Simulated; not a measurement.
NiO: the effect of functional

Crystal: NiO.

```
Ni O
1.0
     0.00000    2.11335    2.11335
     2.11335    0.00000    2.11335
     2.11335    2.11335    0.00000
Ni O
1 1
Direct
  0.00000 0.00000 0.00000
  0.50000 0.50000 0.50000
```

The cell isn't the ideal one: volume scaled by 1.04.

Alike in all runs:

* Program: an electronic-structure code
* Task: single point
* Potentials or basis: all-electron LAPW, scalar-relativistic
* Cutoff: 368 eV (chosen from the basis error)
* Basis error allowed: 0.001 eV/atom
* k mesh: 11 × 11 × 11
* Occupations: fermi-dirac, width 0.05 eV
* Spin: collinear spin, ferromagnetic start
* Starting moments: [1.0, 0.0] μB

```csv
functional,gap on the mesh (eV),pressure (GPa),moment (μB)
LDA,?,?,?
PBEsol,none,-12.5,1.63
r2SCAN,1.06,-5.6,2.00
```

**Question.** What does the run with functional LDA give?

**Answer.** gap on the mesh none; pressure -25.7 GPa; moment 0.31 μB.

Caveats: semilocal functionals often make such compounds metallic where correlation or magnetic order opens a gap, which also shifts bond lengths (some runs); a cell with one magnetic atom can't hold antiferromagnetic order, which such compounds often take (some runs); an odd mesh through Γ misses points on the zone boundary, where band edges often lie (some runs).

A gap of «none» marks a metal or a gap under the smearing width.

Wall-clock times with 2 atoms in the input: PBEsol single point, 15 s; r2SCAN single point, 32 s; LDA single point, 43 s. They ran on 2 threads of Arm Neoverse V1. The times give a sense of scale, and aren't a controlled comparison. The hosts were shared, so the times are rough. The program was a development build.
